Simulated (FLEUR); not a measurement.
# HgSe (F-43m) in FLEUR: further runs

The runs below take HgSe through band structure, equation of state, with PBEsol.

Program: FLEUR MaX-R8.1 (later development tree). These are calculated values, not measurements. Logs are shortened: lines on timing, memory, paths and dates and some standing lists are left out, and cuts for length are marked.

**What was measured.**

“The pseudo-binary mercury chalcogenide alloy HgSe0.7S0.3 at high pressure: a mechanism of the zinc blende/cinnabar reconstructive phase transition”, 2002, arxiv:cond-mat/0209548 quotes, for a bulk crystal of HgSe: bulk modulus 51.6 ± 0.2 GPa.

How close the calculation comes is told below.

## (1) The crystal as given

The structure is cubic, space group F-43m (No. 216). Conventional cell: a = 6.078 Å, b = 6.078 Å, c = 6.078 Å, α = 90.00°, β = 90.00°, γ = 90.00°. Around Hg (site symmetry -43m) lie 4 Se at 2.63 Å. Around Se (site symmetry -43m) lie 4 Hg at 2.63 Å.

## (2) Band structure, PBEsol

inp.xml reads:

```xml
<?xml version="1.0" encoding="UTF-8" standalone="no"?>
<fleurInput fleurInputVersion="0.39">
   <comment>
      HgSe                                                                                                
   </comment>
   <calculationSetup>
      <cutoffs Kmax="4.26" Gmax="13.2" GmaxXC="13.2" numbands="0"/>
      <scfLoop itmax="60" minDistance="0.00001" maxIterBroyd="15" imix="Anderson" alpha="0.05" precondParam="0.0" spinf="2.0" sdNocoIR="T"/>
      <coreElectrons ctail="T" frcor="F" kcrel="0" coretail_lmax="0"/>
      <xcFunctional name="PBEs" relativisticCorrections="F"/>
      <magnetism jspins="1"/>
      <soc l_soc="F" theta="0.0" phi="0.0" spav="F"/>
      <expertModes spex="0" secvar="F"/>
      <geometryOptimization l_f="F" forcealpha="1.0" forcemix="BFGS" epsdisp="0.00001" epsforce="0.00001"/>
      <ldaU l_linMix="F" mixParam="0.05" spinf="1.0"/>
   </calculationSetup>
   <cell>
      <bzIntegration valenceElectrons="36.0" mode="hist" fermiSmearingEnergy="0.00183747">
         <kPointListSelection listName="default-1"/>
         <!-- k-points included here -->
         <xi:include xmlns:xi="http://www.w3.org/2001/XInclude" href="kpts.xml"> </xi:include>
      </bzIntegration>
      <!-- symmetry operations included here -->
      <xi:include xmlns:xi="http://www.w3.org/2001/XInclude" href="sym.xml"> </xi:include>
      <bulkLattice scale="1.0">
         <bravaisMatrix>
            <row-1>    0.0000000000000000     5.7428776926594001     5.7428776926594001</row-1>
[... 29 lines left out ...]
         <energyParameters s="4" p="4" d="4" f="4"/>
         <lo type="SCLO" l="2" n="3" eDeriv="0"/>
         <lo type="SCLO" l="0" n="4" eDeriv="2"/>
         <lo type="SCLO" l="1" n="4" eDeriv="2"/>
         <lo type="SCLO" l="3" n="4" eDeriv="2"/>
      </species>
   </atomSpecies>
   <atomGroups>
      <atomGroup species="Mercury (Hg)">
         <relPos label="                   1">.0000000000 .0000000000 .0000000000</relPos>
         <force calculate="T" relaxXYZ="TTT"/>
      </atomGroup>
      <atomGroup species="Selenium (Se)">
         <relPos label="                   2">-1.000/4.000 -1.000/4.000 -1.000/4.000</relPos>
         <force calculate="T" relaxXYZ="TTT"/>
      </atomGroup>
   </atomGroups>
   <output dos="F" band="F" slice="F">
      <checks vchk="F" cdinf="F"/>
      <bandDOS minEnergy="-.5*Htr" maxEnergy="0.5*Htr" sigma="0.015" storeEVData="T"/>
      <vacuumDOS vacdos="F" integ="F" star="F" nstars="0" locx1="0.0" locy1="0.0" locx2="0.0" locy2="0.0" nstm="0" tworkf="0.0"/>
      <unfoldingBand unfoldBand="F" supercellX="1" supercellY="1" supercellZ="1"/>
      <plotting iplot="0" polar="F">
         <plot TwoD="T" vec1="  1.0  0.0  0.0" vec2="  0.0  1.0  0.0" vec3="  0.0  0.0  1.0" zero="  0.0  0.0  0.0" file="plot"/>
      </plotting>
      <chargeDensitySlicing numkpt="0" minEigenval="0.0" maxEigenval="0.0" nnne="0" pallst="F"/>
      <specialOutput eonly="F"/>
      <moessbauerParams electricFieldGradient="T" isomerShift="T" coreHyperfine="T" valenceHyperfine="T"/>
      <magneticCircularDichroism mcd="F" energyLo="-10.0" energyUp="0.0"/>
   </output>
  <!-- We include the file relax.xml here to enable relaxations (see documentation) -->
  <xi:include xmlns:xi="http://www.w3.org/2001/XInclude" href="relax.xml"> <xi:fallback/> </xi:include>
</fleurInput>
```

crystal.txt reads:

```
HgSe
&input cartesian=F /
0.0000000000  3.0390000000  3.0390000000
3.0390000000  0.0000000000  3.0390000000
3.0390000000  3.0390000000  0.0000000000
1.8897261246
1.0 1.0 1.0

2
80 0.0000000000  0.0000000000  0.0000000000
34 0.7500000000  0.7500000000  0.7500000000

&kpt div1=8 div2=8 div3=8 gamma=T /
```

inp.xml (bands) reads:

```
<?xml version="1.0" encoding="UTF-8" standalone="no"?>
<fleurInput fleurInputVersion="0.39">
   <comment>
      HgSe                                                                                                
   </comment>
   <calculationSetup>
      <cutoffs Kmax="4.26" Gmax="13.2" GmaxXC="13.2" numbands="0"/>
      <scfLoop itmax="60" minDistance="0.00001" maxIterBroyd="15" imix="Anderson" alpha="0.05" precondParam="0.0" spinf="2.0" sdNocoIR="T"/>
      <coreElectrons ctail="T" frcor="F" kcrel="0" coretail_lmax="0"/>
      <xcFunctional name="PBEs" relativisticCorrections="F"/>
      <magnetism jspins="1"/>
      <soc l_soc="F" theta="0.0" phi="0.0" spav="F"/>
      <expertModes spex="0" secvar="F"/>
      <geometryOptimization l_f="F" forcealpha="1.0" forcemix="BFGS" epsdisp="0.00001" epsforce="0.00001"/>
      <ldaU l_linMix="F" mixParam="0.05" spinf="1.0"/>
   </calculationSetup>
   <cell>
      <bzIntegration valenceElectrons="36.0" mode="hist" fermiSmearingEnergy="0.00183747">
         <kPointListSelection listName="path-1"/>
         <!-- k-points included here -->
         <xi:include xmlns:xi="http://www.w3.org/2001/XInclude" href="kpts.xml"> </xi:include>
      </bzIntegration>
      <!-- symmetry operations included here -->
      <xi:include xmlns:xi="http://www.w3.org/2001/XInclude" href="sym.xml"> </xi:include>
      <bulkLattice scale="1.0">
         <bravaisMatrix>
            <row-1>    0.0000000000000000     5.7428776926594001     5.7428776926594001</row-1>
[... 28 lines left out ...]
         </electronConfig>
         <energyParameters s="4" p="4" d="4" f="4"/>
         <lo type="SCLO" l="2" n="3" eDeriv="0"/>
         <lo type="SCLO" l="0" n="4" eDeriv="2"/>
         <lo type="SCLO" l="1" n="4" eDeriv="2"/>
         <lo type="SCLO" l="3" n="4" eDeriv="2"/>
      </species>
   </atomSpecies>
   <atomGroups>
      <atomGroup species="Mercury (Hg)">
         <relPos label="                   1">.0000000000 .0000000000 .0000000000</relPos>
         <force calculate="T" relaxXYZ="TTT"/>
      </atomGroup>
      <atomGroup species="Selenium (Se)">
         <relPos label="                   2">-1.000/4.000 -1.000/4.000 -1.000/4.000</relPos>
         <force calculate="T" relaxXYZ="TTT"/>
      </atomGroup>
   </atomGroups>
   <output dos="F" band="T" slice="F">
      <checks vchk="F" cdinf="F"/>
      <bandDOS minEnergy="-.5*Htr" maxEnergy="0.5*Htr" sigma="0.015" storeEVData="T"/>
      <vacuumDOS vacdos="F" integ="F" star="F" nstars="0" locx1="0.0" locy1="0.0" locx2="0.0" locy2="0.0" nstm="0" tworkf="0.0"/>
      <unfoldingBand unfoldBand="F" supercellX="1" supercellY="1" supercellZ="1"/>
      <plotting iplot="0" polar="F">
         <plot TwoD="T" vec1="  1.0  0.0  0.0" vec2="  0.0  1.0  0.0" vec3="  0.0  0.0  1.0" zero="  0.0  0.0  0.0" file="plot"/>
      </plotting>
      <chargeDensitySlicing numkpt="0" minEigenval="0.0" maxEigenval="0.0" nnne="0" pallst="F"/>
      <specialOutput eonly="F"/>
      <moessbauerParams electricFieldGradient="T" isomerShift="T" coreHyperfine="T" valenceHyperfine="T"/>
      <magneticCircularDichroism mcd="F" energyLo="-10.0" energyUp="0.0"/>
   </output>
  <!-- We include the file relax.xml here to enable relaxations (see documentation) -->
  <xi:include xmlns:xi="http://www.w3.org/2001/XInclude" href="relax.xml"> <xi:fallback/> </xi:include>
</fleurInput>
```

Potentials or basis: all-electron, FLAPW.

Command:

```bash
$ inpgen -f crystal.txt -profile fastHighL
$ # inp.xml edited to the form shown
$ fleur_MPI
$ fleur_MPI   # second run, on inp.xml (bands)
```

Standard output:

```text
Welcome to FLEUR        (www.flapw.de)
      MaX-Release 8.1          (www.max-centre.eu)

 ========== k-point set info ==========
 Selected k-point list: default-1
 k-point list type: mesh
 8 x 8 x 8
 Number of k points: 29

 ------------Calculation Setup---------------------------
 Number of MPI-tasks      :            1
 Number of PE/node        :            1
 Number of OMP-threads    :            1
 Most efficient MPI parallelization for:
           1          29
 Additional eigenvalue parallelization possible
 Number of basis functions:          601
 Approximate size of matrices (H+S) per k-point:         0.011 GB
 --------------------------------------------------------
 Iteration:     1   Distance:       8.93721196 me/bohr^3
 Iteration:     2   Distance:       8.21063119 me/bohr^3
 Iteration:     3   Distance:       4.53991850 me/bohr^3
 Iteration:     4   Distance:       1.24714805 me/bohr^3
 Iteration:     5   Distance:       0.96139112 me/bohr^3
 Iteration:     6   Distance:       0.13896351 me/bohr^3
 Iteration:     7   Distance:       0.07201446 me/bohr^3
 Iteration:     8   Distance:       0.04631618 me/bohr^3
 Iteration:     9   Distance:       0.00605142 me/bohr^3
 Iteration:    10   Distance:       0.00498192 me/bohr^3
 Iteration:    11   Distance:       0.00151892 me/bohr^3
 Iteration:    12   Distance:       0.00015629 me/bohr^3
 Iteration:    13   Distance:       0.00012814 me/bohr^3
 Iteration:    14   Distance:       0.00001169 me/bohr^3
 Iteration:    15   Distance:       0.00000135 me/bohr^3

 ********************************************************************
 Run finished successfully
 Stop message:
   all done
 ********************************************************************
```

output (bands):

```text
Welcome to FLEUR        (www.flapw.de)
      MaX-Release 8.1          (www.max-centre.eu)

 ========== k-point set info ==========
 Selected k-point list: path-1
 k-point list type: path
 Number of k points: 60

 ------------Calculation Setup---------------------------
 Number of MPI-tasks      :            1
 Number of PE/node        :            1
 Number of OMP-threads    :            1
 Most efficient MPI parallelization for:
           1           2           3           4           5           6          10          12          15          20          30          60
 Additional eigenvalue parallelization possible
 Number of basis functions:          601
 Approximate size of matrices (H+S) per k-point:         0.011 GB
 --------------------------------------------------------
 Fermi energy correction for metals:
 Fermi energy in bands.* files may not be consistent with last density.
 Please correct it manually (e.g. in band.gnu file).

 Note: Band structure data (together with different weights) is also stored in the banddos.hdf file.
       A convenient way of extracting and plotting the data from that file is by making use of the

 ********************************************************************
 Run finished successfully
 Stop message:
   Charge density postprocessing done.
 ********************************************************************
```

out.xml (last iteration):

```text
<iteration numberForCurrentRun="   15" overallNumber="   15">
         <energyParameters units="Htr">
            <atomicEP atomType="1" spin="1" branch="6s" branchLowest="-4.01" branchHighest="1.59" value="-0.0542725896"/>
            <atomicEP atomType="1" spin="1" branch="6p" branchLowest="-2.08" branchHighest="2.69" value="0.1227532530"/>
            <atomicEP atomType="1" spin="1" branch="5d" branchLowest="-12.46" branchHighest="0.22" value="-0.0364528273"/>
            <atomicEP atomType="1" spin="1" branch="5f" branchLowest="-3.20" branchHighest="2.55" value="0.4205032874"/>
            <loAtomicEP atomType="1" spin="1" branch="5s" branchLowest="-27.86" branchHighest="-4.01" value="-4.0161856692"/>
            <loAtomicEP atomType="1" spin="1" branch="5p" branchLowest="-20.80" branchHighest="-2.08" value="-2.1689977389"/>
            <loAtomicEP atomType="1" spin="1" branch="5p" branchLowest="-20.80" branchHighest="-2.08" value="-2.1689977389"/>
            <loAtomicEP atomType="1" spin="1" branch="5d" branchLowest="-12.46" branchHighest="0.22" value="-0.0571772437"/>
            <loAtomicEP atomType="1" spin="1" branch="5f" branchLowest="-3.20" branchHighest="2.55" value="0.4204984601"/>
            <atomicEP atomType="2" spin="1" branch="4s" branchLowest="-7.43" branchHighest="0.29" value="-0.2914322871"/>
            <atomicEP atomType="2" spin="1" branch="4p" branchLowest="-5.21" branchHighest="0.98" value="0.0442377708"/>
            <atomicEP atomType="2" spin="1" branch="4d" branchLowest="-1.55" branchHighest="2.17" value="0.3073012722"/>
            <atomicEP atomType="2" spin="1" branch="4f" branchLowest="-9.99" branchHighest="3.10" value="0.4735435416"/>
            <loAtomicEP atomType="2" spin="1" branch="3d" branchLowest="-9.99" branchHighest="-1.55" value="-1.5496807441"/>
            <loAtomicEP atomType="2" spin="1" branch="4s" branchLowest="-7.43" branchHighest="0.29" value="-0.2914322871"/>
            <loAtomicEP atomType="2" spin="1" branch="4p" branchLowest="-5.21" branchHighest="0.98" value="0.0413166351"/>
            <loAtomicEP atomType="2" spin="1" branch="4f" branchLowest="-9.99" branchHighest="3.10" value="0.4735468270"/>
         </energyParameters>
         <eigenvalues>
            <eigenvaluesAt spin="1" ikpt="1" k_x="0.00000000" k_y="0.00000000" k_z="0.00000000">
                      -4.0161514268       -2.1170625496       -2.1170625496       -2.1170625496       -1.5517630108
                      -1.5517630108       -1.5517630108       -1.5516320469       -1.5516320469       -0.3019786465
                      -0.0695237153       -0.0695237153       -0.0695237153       -0.0417246406       -0.0417246406
                       0.1565261647        0.1944868890        0.1944868890        0.1944868890        0.3938989589
                       0.3938989589        0.3938989589        0.5002378081        0.6106710353        0.6106710353
                       0.6249812753        0.6249812753        0.6249812753
            </eigenvaluesAt>
            <eigenvaluesAt spin="1" ikpt="2" k_x="0.00000000" k_y="0.00000000" k_z="0.12500000">
                      -4.0161511404       -2.1170621266       -2.1170612677       -2.1170612677       -1.5517598569
                      -1.5517584375       -1.5517584375       -1.5516276621       -1.5516276621       -0.2994852837
                      -0.0685450936       -0.0683730835       -0.0683730835       -0.0417996249       -0.0417996249
                       0.1245467760        0.1885587412        0.1885587412        0.2154565351        0.3803983711
                       0.4019531218        0.4019531218        0.5372993257        0.5759095712        0.5759095712
                       0.6041154000        0.6784564615        0.6784564615
[... 64 lines left out ...]
               <shell n="2" l="1" isomerShift="23425.51314"/>
               <shell n="3" l="0" isomerShift="72292.57081"/>
               <shell n="3" l="1" isomerShift="6036.05436"/>
               <shell n="4" l="0" isomerShift="18510.18174"/>
               <shell n="3" l="2" isomerShift="0.00250"/>
               <shell n="4" l="1" isomerShift="1523.39834"/>
               <shell n="4" l="2" isomerShift="0.00068"/>
               <shell n="4" l="3" isomerShift="0.00000"/>
            </coreIsomerShift>
            <coreIsomerShift atomType="2" isTotal="39904.62016">
               <shell n="1" l="0" isomerShift="35630.70745"/>
               <shell n="2" l="0" isomerShift="3653.08780"/>
               <shell n="2" l="1" isomerShift="36.79538"/>
               <shell n="3" l="0" isomerShift="578.15060"/>
               <shell n="3" l="1" isomerShift="5.87893"/>
            </coreIsomerShift>
            <isomerShift atomType="1" nucleusRadius="0.0001383" averageDensity="2519752.84139"/>
            <isomerShift atomType="2" nucleusRadius="0.0001013" averageDensity="39960.76712"/>
            <electricFieldGradient atomType="1" VXX="0.00000" VYY="0.00000" VZZ="0.00000" asymParam="0.00000">
            </electricFieldGradient>
            <electricFieldGradient atomType="2" VXX="0.00000" VYY="0.00000" VZZ="0.00000" asymParam="0.00000">
            </electricFieldGradient>
         </moessbauerParams>
         <totalEnergy                                    value="   -22085.0611034036" units="Htr">
            <sumOfEigenvalues                            value="   -13519.5882137361">
               <coreElectrons value="-13482.8534659155"/>
               <valenceElectrons value="-36.7347478207"/>
            </sumOfEigenvalues>
            <densityCoulombPotentialIntegral value="-38089.7011630174"/>
            <densityEffectivePotentialIntegral value="-38688.2561756283"/>
            <chargeDenXCDenIntegral value="-454.7020543653"/>
            <FockExchangeEnergyValence value="0.0000000000"/>
            <FockExchangeEnergyCore value="0.0000000000"/>
            <atomTypeDependentContributions atomType="1">
               <electronNucleiInteractionDifferentMTs value="24769.0939850819"/>
               <MadelungTerm value="-45.6087282301"/>
            </atomTypeDependentContributions>
            <atomTypeDependentContributions atomType="2">
               <electronNucleiInteractionDifferentMTs value="2923.2332196893"/>
               <MadelungTerm value="-16.2404964205"/>
            </atomTypeDependentContributions>
            <tkbTimesEntropy value="0.0000218441"/>
            <freeEnergy value="-22085.0611252477"/>
            <extrapolationTo0K value="-22085.0611143257"/>
         </totalEnergy>
         <densityConvergence units="me/bohr^3">
            <chargeDensity spin="1" distance="0.0000013511"/>
         </densityConvergence>
      </iteration>
```

Wall time 1.8 min (1 thread of Arm Neoverse V1, shared host); peak memory 0.07 GiB.

Results:

| Quantity | Value |
| --- | --- |
| Free energy | -600965.1285 eV |
| Band gap along the path | none (metal or under the smearing width) |
| Valence electrons inside the program's atomic spheres | Hg 17.63; Se 14.18 (radii Hg 2.3, Se 2.3 bohr) |

Levels at the corners of the path, in eV from the Fermi level:
| point | band 15 | band 16 | band 17 | band 18 | band 19 | band 20 | band 21 | band 22 |
| --- | --- | --- | --- | --- | --- | --- | --- | --- |
| Γ | -6.48 | -1.09 | -0.05 | -0.05 | -0.05 | 5.37 | 5.37 | 5.37 |
| X | -6.11 | -5.19 | -2.39 | -2.39 | 2.68 | 2.82 | 8.25 | 9.73 |
| W | -5.86 | -5.40 | -2.85 | -2.51 | 3.54 | 4.97 | 5.94 | 7.26 |
| K | -5.95 | -5.36 | -2.99 | -1.96 | 2.82 | 4.34 | 7.75 | 8.11 |
| Γ | -6.48 | -1.09 | -0.05 | -0.05 | -0.05 | 5.37 | 5.37 | 5.37 |
| L | -6.16 | -5.64 | -1.04 | -1.04 | 0.98 | 6.14 | 6.14 | 6.82 |
| U | -5.95 | -5.36 | -2.99 | -1.96 | 2.82 | 4.34 | 7.75 | 8.11 |
| W | -5.86 | -5.40 | -2.85 | -2.51 | 3.54 | 4.97 | 5.94 | 7.26 |
| L | -6.16 | -5.64 | -1.04 | -1.04 | 0.98 | 6.14 | 6.14 | 6.82 |
| K | -5.95 | -5.36 | -2.99 | -1.96 | 2.82 | 4.34 | 7.75 | 8.11 |
| U | -5.95 | -5.36 | -2.99 | -1.96 | 2.82 | 4.34 | 7.75 | 8.11 |
| X | -6.11 | -5.19 | -2.39 | -2.39 | 2.68 | 2.82 | 8.25 | 9.73 |

Core levels (eV from the Fermi level):
```
atom                                                                                                                                                                                                                                     levels
1 Hg  1s1/2 -83017.1, 2s1/2 -14698.9, 2p1/2 -14101.5, 2p3/2 -12154.4, 3s1/2 -3485.1, 3p1/2 -3216.5, 3p3/2 -2785.2, 4s1/2 -763.5, 3d3/2 -2341.0, 3d5/2 -2248.5, 4p1/2 -648.4, 4p3/2 -544.2, 4d3/2 -356.2, 4d5/2 -336.8, 4f5/2 -94.9, 4f7/2 -90.7
2 Se                                                                                                                                      1s1/2 -12485.7, 2s1/2 -1599.7, 2p1/2 -1434.8, 2p3/2 -1393.1, 3s1/2 -207.5, 3p1/2 -151.1, 3p3/2 -145.3
```

Caveat: spin-orbit coupling is left out, which moves the levels of the heavy elements.

## (3) Equation of state, PBEsol, 26.38 Å³/atom (volume scaled by 0.94)

Changes to inp.xml since step 2:

```diff
@@ -6,3 +6,3 @@
    <calculationSetup>
-      <cutoffs Kmax="4.26" Gmax="13.2" GmaxXC="13.2" numbands="0"/>
+      <cutoffs Kmax="4.39" Gmax="13.6" GmaxXC="13.6" numbands="0"/>
       <scfLoop itmax="60" minDistance="0.00001" maxIterBroyd="15" imix="Anderson" alpha="0.05" precondParam="0.0" spinf="2.0" sdNocoIR="T"/>
@@ -24,3 +24,3 @@
       <xi:include xmlns:xi="http://www.w3.org/2001/XInclude" href="sym.xml"> </xi:include>
-      <bulkLattice scale="1.0">
+      <bulkLattice scale="0.9795861087">
          <bravaisMatrix>
@@ -34,3 +34,3 @@
       <species name="Mercury (Hg)" element="Hg" atomicNumber="80">
-         <mtSphere radius="2.3" gridPoints="761" logIncrement="0.017"/>
+         <mtSphere radius="2.23" gridPoints="761" logIncrement="0.017"/>
          <atomicCutoffs lmax="9" lnonsphr="7"/>
@@ -48,3 +48,3 @@
       <species name="Selenium (Se)" element="Se" atomicNumber="34">
-         <mtSphere radius="2.3" gridPoints="761" logIncrement="0.016"/>
+         <mtSphere radius="2.23" gridPoints="761" logIncrement="0.016"/>
          <atomicCutoffs lmax="9" lnonsphr="7"/>
```

Potentials or basis: all-electron, FLAPW.

Command:

```bash
$ inpgen -f crystal.txt -profile fastHighL
$ # inp.xml edited to the form shown
$ fleur_MPI
```

Run time: 1.7 min. Hardware: 1 thread of Arm Neoverse V1, shared host; peak memory 0.08 GiB.

It converged, with:

* Free energy: -600965.0523 eV
* Band gap on the k mesh: none (metal or under the smearing width)
* Valence electrons inside the program's atomic spheres: Hg 17.42; Se 14.01 (radii Hg 2.23, Se 2.23 bohr)

(Part 1 of 2 ends here.)
